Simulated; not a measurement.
## TiAu: one input, then a changed one

Structure from Materials Project entry mp-11259 (possibly hypothetical), not relaxed further. The listed cell was then made from it by scaling, straining or moving an atom.

First run: DFT, PBEsol, PAW with the program's default frozen-core files, scalar-relativistic.

Command: `dft run input.yaml --threads 1 --pin off --max-ram 3072MiB --backend cpu --events-out ev --progress --plain --runs-dir out` The run took about 6.8 s on 1 thread of a shared machine.

```yaml
crystal:
  lattice:
    - [3.278944, 0.02459208, 0.02459208]
    - [0.02459208, 3.278944, 0.02459208]
    - [0.02459208, 0.02459208, 3.278944]
  atoms:
    - { symbol: Ti, position: [0.5, 0.5, 0.5], spin: 1.0 }
    - { symbol: Au, position: [0.0, 0.0, 0.0] }
magnetization:
  spin_polarized: true
kpoints:
  mp_grid: { grid: [10, 10, 10] }
scf:
  occupations: { method: fermi_dirac, width: 0.03 }
hamiltonian:
  xc: pbesol
  pseudopotentials: { kind: paw }
output:
  forces: true
  stress: true
  eigenvalues: true
  efg: { contact_densities: true }
```

Result: converged; pressure -6.54 GPa; moment 1.00 μB; 13 SCF iterations.

No spin–orbit coupling, which matters for the heavy atoms here.

The input is then changed:

```diff
@@ -10,5 +10,5 @@
   spin_polarized: true
 kpoints:
-  mp_grid: { grid: [10, 10, 10] }
+  mp_grid: { grid: [10, 10, 10], shift: [0.5, 0.5, 0.5] }
 scf:
   occupations: { method: fermi_dirac, width: 0.03 }
@@ -21,3 +21,9 @@
   eigenvalues: true
   efg: { contact_densities: true }
+  write_density: true
+  write_potential: true
+  elf: true
+  volumetric_format: npy
+basis:
+  ecutwfc: "450 eV"
```

**Question.** What does the second run give?

**Answer.** It converged; energy at zero smearing -5.8 meV/atom from the first run; pressure -6.61 GPa; moment 0.92 μB; 13 SCF iterations.

The results part of its log:

```
SCF 1 converged in 13 iterations: F = -15481.648162 eV  dr2 = 4.45e-10
  greatest PAW one-centre occupation: 1.001 electrons in one spin orbital (limit 2), on the Au atom at site 1 (counted from 0), in its partial waves of l = 0
SCF converged after 13 iterations
Magnetization: 0.9250 μB (15.9625 up, 15.0375 down)
Absolute magnetization: 0.9280 μB (∫|ρ↑−ρ↓|, with the PAW one-centre terms)
Spin contamination: 0.0050 ħ² per cell (⟨S²⟩ above its minimum at these occupations)
Per-site moments (μB) at R_I (Å): [(0.6756700973980457, 1.165527785663033), (0.07227665646867441, 1.165527785663033)]
Free energy (F): -15481.648162 eV
Harris-Foulkes:  -15481.648162 eV  (|F-HF|=3.53e-10)
Internal energy: -15481.641497 eV  (E = F + TS)
E sigma→0 (E₀):  -15481.644829 eV
Entropy (-TS):   -0.006666 eV (-3.333 meV/atom)
Fermi energy:    16.682908 eV
--- Per-component energies (eV) ---
  E_band       = -416.115944
  E_kinetic    = 874.025594
  E_local      = -2715.820938  (includes V_loc(G=0)·N_el)
  E_nonlocal   = 83.766742
  E_hartree    = 1135.002848
  E_xc         = -323.678421
  E_vxc        = -396.627713  (∫ρ·V_xc dr)
  E_paw        = -10586.256514  (= ΣΔE_a)
  E_vpaw       = -531.466965  (= ΣTr[D̂ρ^β])
  E_aug_tail   = 0.001533  (compensation charges beyond the density's cutoff)
  E_ewald      = -3949.131205
  E_core_change = 0.448863  (= ΣΔE_core)
  E_smearing   = -0.006666  (= −TS)
  E_closure    = 0.000000  (closes the sum)
  Σ components = -15481.648162   (vs F -15481.648162, Δ=0.00e0)
--- Forces (eV/Å), atoms counted from 1 ---
  atom   1  Ti     0.00000000     0.00000000     0.00000000
  atom   2  Au     0.00000000    -0.00000000    -0.00000000
  max |Σ_I F_I| component: 8.41e-30 eV/Å
--- Stress (GPa, compression-positive) ---
       -6.608736      -0.840273      -0.840273
       -0.840273      -6.608736      -0.840273
       -0.840273      -0.840273      -6.608736
  P = ⅓ Tr σ = -6.6087 GPa (-66.087 kbar)
--- PAW observables at the nuclei: V_zz in 10²¹ V/m², potentials from the cell's mean, atoms counted from 1 ---
  atom   1  Ti V_zz =    +0.218522   η = 0.0000   by run symmetry: allowed
            electrostatic potential = -2535.550364 V   contact ρ = 56638.248284 e/Å³   contact ρ_s (e/Å³): all electrons -0.659240, valence +0.595735
  atom   2  Au V_zz =    -1.035909   η = 0.0000   by run symmetry: allowed
            electrostatic potential = -16456.504054 V   contact ρ = 13062463.731754 e/Å³   contact ρ_s (e/Å³): all electrons -6.001918, valence -5.414104
--- Band table (eV; the first three rows and the last of 220) ---
  k-point 0 ↑: bands = ["-89.4600", "-40.8353", "-40.8194", "-40.8194", "-40.7849", "-17.1094", "-17.1094", "-17.1058", "8.1949", "10.6504", "10.6504", "12.3678", "12.3678", "12.5363", "16.6222", "16.6222", "18.1190", "18.3824", "18.3824", "23.1908"]
  k-point 1 ↑: bands = ["-89.4599", "-40.8600", "-40.8190", "-40.8135", "-40.7681", "-17.1302", "-17.1083", "-17.1055", "8.5223", "10.7451", "10.8417", "12.2971", "12.3131", "12.5412", "16.4717", "16.6698", "17.7464", "17.9585", "18.3579", "21.7404"]
  k-point 2 ↑: bands = ["-89.4598", "-40.8862", "-40.8184", "-40.8088", "-40.7498", "-17.1657", "-17.1065", "-17.1032", "9.1221", "10.9136", "11.1999", "12.1878", "12.2263", "12.5711", "16.2036", "16.5336", "17.3697", "17.4308", "18.2157", "20.0986"]
  k-point 109 ↓: bands = ["-89.4171", "-40.7898", "-40.7898", "-40.7718", "-40.1587", "-16.5676", "-16.5672", "-16.5446", "11.1790", "11.2190", "11.2344", "13.3669", "13.3835", "14.7514", "15.2080", "15.2655", "19.2665", "19.2799", "19.3570", "22.9080"]
```
